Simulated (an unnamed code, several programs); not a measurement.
An 8-atom cell of BaCuTeF (P4/nmm) from a materials database, relaxed with PBE in the unnamed code (plane waves, PAW): it is tetragonal, P4/nmm (No. 129); a = 4.440 Å, c = 9.514 Å in the conventional setting, 23.44 Å³ an atom. Around Ba lie 4 F at 2.68 Å and 4 Te at 3.59 Å; around Cu lie 4 Te at 2.69 Å; around Te lie 4 Cu at 2.69 Å and 4 Ba at 3.59 Å; around F lie 4 Ba at 2.68 Å. The cell was then scaled with its shape and fractional coordinates held, which makes it stiffer than a relaxed compression. No spin polarisation and no zero-point or thermal motion.

```
V (Å³/atom)  E (meV/atom)
     22.033         15.66
     22.736          3.67
     23.440          0.00
     24.846         12.56
```

(1) Pass a cubic E = c₀ + c₁u + c₂u² + c₃u³, with u = V − 23.264 Å³, through these points.

(2) Where is the minimum, and what bulk modulus follows?

(3) Predict the energy and the pressure at the withheld volume, 24.143 Å³.

## Answers

(1) c₀ = 0.20, c₁ = -2.458, c₂ = 7.453, c₃ = -0.6087 (meV and Å³).

(2) dE/du = 0 at u = +0.168, so V₀ = 23.43 Å³. B = V₀ d²E/dV² = 23.43 × (2c₂ + 6c₃u) = 23.43 × 14.291 = 335 meV/Å³, and 1 meV/Å³ is 0.16022 GPa: 54 GPa. A third-order Birch-Murnaghan fit to all five points gives 23.43 Å³ and 53 GPa.

(3) With u = +0.879: E ≈ 3.38 meV and P = −dE/dV ≈ -1.48 GPa. The run gives 3.35 meV and, from its stress, -1.47 GPa.

Run times: 5 of the runs behind this (PBE single point; inputs of 8 atoms) took 9.2 to 10 s of wall time each (median 10 s), on 2 threads of Arm Neoverse V1. Launch command: `dft run input.yaml --threads 2 --pin off --max-ram 3686MiB --backend cpu --events-out ev --progress --plain --runs-dir out`. The hosts were shared with other jobs. The unnamed code was a development build.
